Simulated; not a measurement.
A plane-wave DFT run (scalar-relativistic PAW potentials unless the input names others): input and command.

```yaml
crystal:
  lattice:
    - [3.3596435581, 4.4935476695, 0.0]
    - [3.3596435581, -4.4935476695, 0.0]
    - [-3.3596435581, 0.0, -5.2152719933]
  atoms:
    - { symbol: H, position: [0.0587102814, 0.1144013606, 0.707660883] }
    - { symbol: H, position: [0.6267541812, 0.3201901159, 0.8248427857] }
    - { symbol: H, position: [0.8909332998, 0.5226733413, 0.6278078269] }
    - { symbol: H, position: [0.4318879973, 0.4984618774, 0.577247608] }
    - { symbol: H, position: [0.7731433464, 0.7236506017, 0.1231251121] }
    - { symbol: H, position: [0.4702710368, 0.8983539171, 0.0839135079] }
    - { symbol: H, position: [0.9905268196, 0.422444253, 0.2279528925] }
    - { symbol: H, position: [0.257113769, 0.1391454989, 0.1064224572] }
    - { symbol: F, position: [0.9893363642, 0.2504438856, 0.6791940766] }
    - { symbol: F, position: [0.4846933767, 0.1685012738, 0.6516994373] }
    - { symbol: F, position: [0.8632195804, 0.6594650251, 0.5858064393] }
    - { symbol: F, position: [0.3543781412, 0.6311606335, 0.5989248943] }
    - { symbol: F, position: [0.8663912848, 0.6189441901, 0.0579735856] }
    - { symbol: F, position: [0.5291545682, 0.7708821003, 0.1354197835] }
    - { symbol: F, position: [0.9898875892, 0.2673656654, 0.1053081197] }
    - { symbol: F, position: [0.4257791764, 0.1501915449, 0.0920879482] }
basis:
  ecutwfc: 420
kpoints:
  mp_grid: { grid: [6, 6, 6] }
hamiltonian:
  xc: pbe
  dispersion: d3bj
scf:
  occupations: { method: fermi_dirac, width: 0.0689 }
  n_extra_bands: 32
output:
  forces: true
  eigenvalues: true
  stress: true
```

```bash
dft run input.yaml --threads 4 --pin off --max-ram 5120MiB --backend cpu --events-out ev --progress --plain --runs-dir out
```

Abridged log:
```
scf.n_extra_bands = 32 over 32 filled bands (N_el = 64.0): the run solves 64 bands
Pseudopotentials: kind: paw
Pseudopotential: H, paw, valence charge 1, recommended cutoff 420 eV (normal)
Pseudopotential: F, paw, valence charge 7, recommended cutoff 420 eV (normal)
Functional definition: PBE
Crystal: 16 atoms, lattice volume = 157.467 Å³
Basis set: ecut = 420 eV, 3073 PW (Γ), exchange–correlation on 80×80×90 points (8 copies of the dense FFT grid, shifted against one another)
Bands: 64, of which v1, the nominal top of the filled ones, is band 32 counted from 1 (31 counted from 0)
Symmetry: 1 space group operations
Space group: P1 (ITA 1), of the structure as read, at distance tolerance 5.4e-5 Å
k-points: 112 of 216 (time reversal used)
Initial density: superposition of atomic densities (neutral atoms: chi_scale 0, normalization atom), corrected by the library's trained network
Initial wavefunctions: pseudopotential atomic-orbital guess
Functional: x = pbe(κ = 0.804, μ = 0.21951497), c = pbe(β = 0.06672455)
SCF iter   1: F=—  HF=-6595.694882 eV  |F-HF|=—  |Δ(HF+E_count)|=         —  Δρ=3.66e-3  dr2=1.58e-2  ethr=1.77e-3  ⟨swp⟩=6.0  Hψ=33348  notcnv=0  defer=1307
SCF iter   2: F=—  HF=-6595.686704 eV  |F-HF|=—  |Δ(HF+E_count)|=   8.18e-3  Δρ=1.67e-3  dr2=3.29e-3  ethr=2.47e-5  ⟨swp⟩=2.2  Hψ=11865  notcnv=0  defer=1924
SCF iter   3: F=—  HF=-6595.684843 eV  |F-HF|=—  |Δ(HF+E_count)|=   1.86e-3  Δρ=6.61e-4  dr2=7.32e-4  ethr=5.14e-6  ⟨swp⟩=2.5  Hψ=7893  notcnv=0  defer=1924
SCF iter   4: F=—  HF=-6595.684503 eV  |F-HF|=—  |Δ(HF+E_count)|=   3.40e-4  Δρ=1.64e-4  dr2=3.97e-5  ethr=1.14e-6  ⟨swp⟩=2.0  Hψ=6685  notcnv=0  defer=1924
SCF iter   5: F=—  HF=-6595.684679 eV  |F-HF|=—  |Δ(HF+E_count)|=   1.76e-4  Δρ=9.98e-5  dr2=8.63e-6  ethr=6.20e-8  ⟨swp⟩=2.0  Hψ=7509  notcnv=0  defer=1924
SCF iter   6: F=—  HF=-6595.684677 eV  |F-HF|=—  |Δ(HF+E_count)|=   2.22e-6  Δρ=2.11e-5  dr2=4.04e-7  ethr=1.35e-8  ⟨swp⟩=2.0  Hψ=7686  notcnv=0  defer=1924
SCF iter   7: F=-6595.684677 eV  HF=-6595.684677 eV  |F-HF|=9.46e-9  |Δ(HF+E_count)|=   6.90e-8  Δρ=4.47e-6  dr2=2.14e-8  ethr=1.56e-10  ⟨swp⟩=14.3  Hψ=46329  notcnv=0
SCF 1 converged in 7 iterations: F = -6595.684677 eV  dr2 = 2.14e-8
SCF converged after 7 iterations
Free energy (F): -6595.684677 eV
Harris-Foulkes:  -6595.684677 eV  (|F-HF|=9.46e-9)
Internal energy: -6595.684677 eV  (E = F + TS)
E sigma→0 (E₀):  -6595.684677 eV
Fermi energy:    -0.060319 eV
  E_disp       = -0.536018  (pairwise vdW)
--- Forces (eV/Å), atoms counted from 1 ---
  atom   1  H      0.74123129    -1.99493478     0.51181575
  atom   2  H     -0.49944410     0.21495349     1.28380648
  atom   3  H     -0.44919306     1.15502470    -0.32698181
  atom   4  H      0.01398672    -0.79819959    -0.19640367
  atom   5  H     -0.27282626    -0.56349214     0.20065182
  atom   6  H      0.12219442     0.13137646    -0.18148690
  atom   7  H      0.29396613     0.41173312     0.03478905
  atom   8  H      0.49821174     0.02245394    -0.12204282
  atom   9  F     -0.53567959     2.09624494    -0.09994142
  atom  10  F      0.62195508    -0.62421954    -1.09435113
  atom  11  F      0.53558053    -0.97396497     0.28427580
  atom  12  F     -0.05713345     0.81474096     0.16371292
  atom  13  F      0.44435432    -0.10875272    -0.14836934
  atom  14  F     -0.22779377     0.16537645    -0.15266794
  atom  15  F     -0.66737190     0.75156975    -0.25608406
  atom  16  F     -0.56200209    -0.69996704     0.09923616
--- Stress (GPa, compression-positive) ---
        0.650441      -0.042972       1.073938
       -0.042973       0.110247      -0.308922
        1.073937      -0.308923       0.639674
  P = ⅓ Tr σ = 0.4668 GPa (4.668 kbar)
```

Apart from outputs, the input differs from a reference run on usual settings in scf.n_extra_bands: not typed → 32. The reference, at the same geometry (not necessarily relaxed), gave pressure 0.47 GPa, largest force 2.189 eV/Å, gap on the mesh 6.23 eV. This run converged in 7 SCF iterations (reference: 7) with an energy at zero smearing within 0.01 meV/atom of the reference's, pressure 0.47 GPa, largest force 2.189 eV/Å, gap on the mesh 6.23 eV.

Time and hardware: two timed runs behind this (inputs of 16 atoms) took 13 s of wall time each, on 4 threads (processor not recorded). Of these: PBE+D3(BJ) single point, 13 s. The program was a development build.
